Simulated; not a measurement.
Runs of the program on InRh. It takes space group Pm-3m (No. 221, cubic). The conventional cell has a = 3.196 Å, b = 3.196 Å, c = 3.196 Å, α = 90.00°, β = 90.00°, γ = 90.00°. In (site symmetry m-3m) has 8 Rh at 2.77 Å as nearest neighbours. Rh (site symmetry m-3m) has 8 In at 2.77 Å as nearest neighbours.

| task | level | potentials or basis | cell | k mesh | cutoff (eV) | points for each segment of the path | gap on the mesh (eV) | pressure (GPa) | V0 of scaled cells (Å³/atom) | relaxed volume (Å³/atom) | B0 (GPa) |
| --- | --- | --- | --- | --- | --- | --- | --- | --- | --- | --- | --- |
| equation of state | PBEsol | JTH PAW | as given | 8 × 8 × 8 | 9000 | - | - | - | 16.21 | - | 174 |
| relaxation of cell and atoms | PBEsol+D3(BJ) | built-in PAW | relaxed | 8 × 8 × 8 | 420 | - | none | 0.0 | - | 15.72 | - |
| equation of state | PBE0 | built-in PAW | as given | 6 × 6 × 6 | 420 | - | - | - | 16.33 | - | 175 |
| relaxation of cell and atoms | PBEsol+D3(BJ)+ATM | built-in PAW | relaxed | 8 × 8 × 8 | 420 | - | none | 0.0 | - | 15.82 | - |
| relaxation of cell and atoms | PBEsol+D4 | built-in PAW | relaxed | 8 × 8 × 8 | 420 | - | none | 0.0 | - | 15.90 | - |
| equation of state | PBEsol | built-in PAW earlier set | as given | 8 × 8 × 8 | 710 | - | - | - | (d) | - | 174 |
| equation of state | HSE06 | built-in PAW | as given | 6 × 6 × 6 | 420 | - | - | - | 16.33 | - | 173 |
| equation of state | PBEsol | built-in PAW | as given | 8 × 8 × 8 | 420 | - | - | - | 16.21 | - | 174 |
| equation of state | PBEsol | PseudoDojo standard | as given | 8 × 8 × 8 | 1197 | - | - | - | (b) | - | 174 |
| equation of state | LDA | built-in PAW | as given | 8 × 8 × 8 | 420 | - | - | - | (a) | - | 190 |
| band structure | PBEsol | built-in PAW | as given | 8 × 8 × 8 | 420 | 14 | none | -1.2 | - | - | - |
| equation of state | PBEsol | PseudoDojo stringent | as given | 8 × 8 × 8 | 1197 | - | - | - | (c) | - | 174 |

Alike in all rows: no spin polarisation; smearing fermi-dirac 0.05 eV.

Estimate the missing entries.

(a) 15.78; (b) 16.27; (c) 16.24; (d) 16.22.

Caveats: the PAW data sets come from PBE, with cores solved anew for the run's functional, which leaves a small shift of forces and pressure (some runs); the plane-wave basis is chosen anew once the cell has moved, so the energies of steps on either side of that aren't comparable (some runs); pairwise dispersion overbinds metals, which lowers pressure and volume (some runs).

A k mesh can miss the band edges, and the runs leave out spin-orbit coupling on In, Rh.

A gap of «none» marks a metal or a gap under the smearing width.

Not every run made on this cell is shown here.

Run times: 12 timed runs behind this (inputs of 2 atoms) took 2 s to 5.7 min of wall time each (median 13 s), on 2 threads of various AMD EPYC, Arm Neoverse and Intel Xeon processors. For example: PBEsol band structure, 2 s; PBEsol+D3(BJ) cell relaxation, 3.8 s; PBEsol+D4 cell relaxation, 4.5 s; LDA equation of state, 24 s; HSE06 equation of state, 2.8 min; PBE0 equation of state, 3 min. Each time covers all that its run computed. The hosts were shared, and the program was a development build.
